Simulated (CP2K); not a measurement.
Crystal: CsI.

```
CELL_PARAMETERS angstrom
5.52262 0.00000 0.00000
2.76131 4.78273 0.00000
2.76131 1.59424 4.50920
ATOMIC_POSITIONS crystal
Cs 0.00000 0.00000 0.00000
I 0.50000 0.50000 0.50000
```

The cell comes from a database or a generator and needn't be the stable form of this composition.

Base run:

| Quantity | Value |
| --- | --- |
| Program | CP2K 2026.2 |
| Functional | PW91 |
| Potentials or basis | POTENTIAL_UZH Cs GTH-PBE-q9, I GTH-PBE-q7; TZVP-MOLOPT-PBE-GTH basis |
| Density cutoff | 9184 eV |
| k mesh | 6 × 6 × 6 |
| Occupations | fermi-dirac, width 0.05 eV |
| Spin | no spin polarisation |

Its results: band gap on the k mesh 3.91 eV, direct; pressure 0.3 GPa.

Q: The run is repeated on the same cell with these changes: functional from PW91 to LDA. What comes out?

A: Band gap on the k mesh 3.46 eV, direct; pressure -1.0 GPa.

LDA binds more tightly than PW91, so the same cell stands under less pressure.

Caveats: the potentials were made for another functional, which shifts forces and pressure; spin-orbit coupling is left out, which moves the levels of the heavy elements; the basis of atomic orbitals isn't converged, which shifts pressures, moduli and gaps.

Wall-clock times with 2 atoms in the input: LDA band structure, 21 s; PW91 single point, 29 s. They ran on one thread of Arm Neoverse V1. Launch command of the longer: `OMP_NUM_THREADS=1 cp2k.psmp -i csi_scf.inp -o csi_scf.out`. Each time covers all that its run computed. The hosts were shared with other jobs, which can slow a run.
